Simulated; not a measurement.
KNiF3: course of a relaxation

Theory: DFT PBE+U, scalar-relativistic, plane waves, PAW. (420 eV cutoff, 6×6×6 k-mesh, Gaussian smearing of 0.02 eV, collinear spin, U_eff Ni 6.2 eV on d shells)

What was changed in KCoF3: Co → Ni on all its sites, cell and atoms relaxed.

With moments and this functional the run may sit in a state above the lowest one.

Command:

```bash
dft run input.yaml --threads 1 --pin off --max-ram 2560MiB --backend cpu --events-out ev --progress --plain --runs-dir out
```

Input:

```yaml
crystal:
  lattice:
    - [4.1090348234, 0.0, 0.0]
    - [0.0, 4.1090348234, 0.0]
    - [0.0, 0.0, 4.1090348234]
  atoms:
    - { symbol: K, position: [0.0, 0.0, 0.0] }
    - { symbol: Ni, position: [0.5, 0.5, 0.5], spin: 1.96 }
    - { symbol: F, position: [0.0, 0.5, 0.5] }
    - { symbol: F, position: [0.5, 0.0, 0.5] }
    - { symbol: F, position: [0.5, 0.5, 0.0] }
basis:
  ecutwfc: 420
kpoints:
  mp_grid: { grid: [6, 6, 6] }
hamiltonian:
  xc: pbe
  hubbard: { sites: [{ species: Ni, l: d, u_eff: 6.2 }] }
scf:
  occupations: { method: gaussian, width: 0.02 }
output:
  forces: true
  stress: true
  eigenvalues: true
  populations: true
magnetization:
  spin_polarized: true
relax:
  adjacent_minimum: "off"
  f_tol: 0.01
  max_steps: 60
  cell: { stress_tol: 0.1 }
```

F is the free energy. Steps run on the plane waves of an earlier cell, but the last one, and at times one on the way, on a freshly chosen basis, so a repeated geometry can differ a little in energy.

Steps:

```csv
step,F − F(1) (eV),largest force component (eV/Å),V (Å³/atom),P (GPa)
1,0.0000,0.000,13.876,-0.51
2,-0.0015,0.000,13.820,-0.20
3,-0.0022,0.000,13.784,0.00
4,-0.0007,0.000,13.784,-0.04
```

Relaxed structure:

```cif
data_structure
_symmetry_space_group_name_H-M 'P 1'
_symmetry_Int_Tables_number 1
_cell_length_a 4.1000
_cell_length_b 4.1000
_cell_length_c 4.1000
_cell_angle_alpha 90.000
_cell_angle_beta 90.000
_cell_angle_gamma 90.000
_cell_volume 68.92
loop_
_atom_site_label
_atom_site_type_symbol
_atom_site_fract_x
_atom_site_fract_y
_atom_site_fract_z
_atom_site_occupancy
K1 K 0.00000 0.00000 0.00000 1
Ni1 Ni 0.50000 0.50000 0.50000 1
F1 F 0.00000 0.50000 0.50000 1
F2 F 0.50000 0.00000 0.50000 1
F3 F 0.50000 0.50000 0.00000 1
```

It takes space group Pm-3m (No. 221, cubic). Conventional cell: a = 4.100 Å, b = 4.100 Å, c = 4.100 Å, α = 90.00°, β = 90.00°, γ = 90.00°. K (site symmetry m-3m) has 12 F at 2.90 Å as nearest neighbours. Ni (site symmetry m-3m) has 6 F at 2.05 Å as nearest neighbours. F (site symmetry 4/mmm) has 2 Ni at 2.05 Å as nearest neighbours.

The run converged. The run took 16 s on 1 thread of Intel(R) Xeon(R) 6975P-C (Granite Rapids) (shared host), peak memory 0.5 GiB.